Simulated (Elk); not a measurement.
## TiNb: equation of state with PBEsol

The system is TiNb.

```
Nb Ti
1.0
     1.64100   -2.31805    0.00000
     1.64100    2.31805    0.00000
     0.00000    0.00000    4.64595
Nb Ti
1 1
Direct
  0.00000 0.00000 0.00000
  0.50000 0.50000 0.50000
```

The cell comes from a database or a generator and needn't be the stable form of this composition.

```json
{"Program": "Elk 11.2.3 (patched build)", "Task": "equation of state", "Functional": "PBEsol", "Potentials or basis": "APW+lo converged", "rgkmax": "10", "k mesh": "10 × 10 × 6", "Occupations": "fermi-dirac, width 0.05 eV", "Spin": "no spin polarisation", "Muffin-tin radii": "Nb 2.51, Ti 2.32 bohr", "gmaxvr": "20", "lmaxapw": "10", "lmaxo": "10", "nrmtscf": "1.5", "nxlo": "2", "lorbcnd": "yes", "nempty": "8", "epspot": "1e-06", "epsengy": "1e-05", "maxscl": "120", "tforce": "yes"}
```

* Equilibrium volume: 16.92 Å³/atom
* Bulk modulus at fixed shape and positions: 145 GPa
* Pressure derivative of the bulk modulus: 3.4

Energy against volume, from the lowest point:
| volume (Å³/atom) | energy (meV/atom) |
| --- | --- |
| 16.612 | 2.63 |
| 16.966 | 0.00 |
| 17.319 | 3.97 |
| 17.673 | 14.00 |
| 18.026 | 29.53 |
| 18.380 | 50.08 |
| 18.733 | 75.20 |

All runs of the series together: 22 min on 2 threads of Arm Neoverse V1, on a shared host.

Caveat: the cell was scaled at fixed shape and fractional positions, which overstates the stiffness of a crystal with free parameters, most of all of layers and chains.
